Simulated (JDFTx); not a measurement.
## Mo2C under changes of volume

One of the cells (12.507 Å³/atom); the others are scaled copies at fixed shape and fractional positions:

```
CELL_PARAMETERS angstrom
3.05605 0.00000 0.00000
-1.52802 2.64662 0.00000
0.00000 0.00000 4.63896
ATOMIC_POSITIONS crystal
Mo 0.66667 0.33333 0.75023
Mo 0.33333 0.66667 0.24977
C 0.00000 0.00000 0.50000
```

The cell comes from a database or a generator and needn't be the stable form of this composition.

* Program: JDFTx 1.7.0 (patched build)
* Functional: PBE
* Potentials or basis: PseudoDojo-SR-PBE-0.5-standard with smoothed tails
* Cutoff: 1116 eV
* Density cutoff: 8925 eV
* k mesh: 10 × 10 × 6
* Occupations: fermi-dirac, width 0.05 eV
* Spin: no spin polarisation

```tsv
volume (Å³/atom)	energy over the lowest point (meV/atom)	pressure (GPa)	largest force (eV/Å)
11.757	59.07	24.0	0.777
12.007	27.89	16.0	0.527
12.257	8.60	8.8	0.296
12.507	0.00	2.3	0.083
12.757	1.02	-3.5	0.114
13.007	?	?	?
13.257	28.16	-13.5	0.466
```

Task: What does the run at 13.007 Å³/atom give?

Result: Energy over the lowest point 10.70 meV/atom; pressure -8.8 GPa; largest force 0.297 eV/Å.

Worked out: A Birch-Murnaghan fit of order 3 (a polynomial in V^(-2/3)) to the other rows has its minimum at 12.60 Å³/atom with B0 = V·E''(V) = 298 GPa and B' = 4.3 at fixed shape and positions, which overstates the stiffness. It gives 10.69 meV/atom at 13.007 Å³/atom, against the run's 10.70, and -dE/dV = -8.8 GPa, against -8.8.

Energies are extrapolated to zero smearing.

Run times: 7 timed runs behind this (PBE equation of state; inputs of 3 atoms) needed 6.6 to 6.9 min of wall time each (median 6.7 min), on one thread of Arm Neoverse N1. Launch command: `jdftx -c 1 -i Mo2C.in -o Mo2C.out`. The hosts were shared with other jobs, which can slow a run.
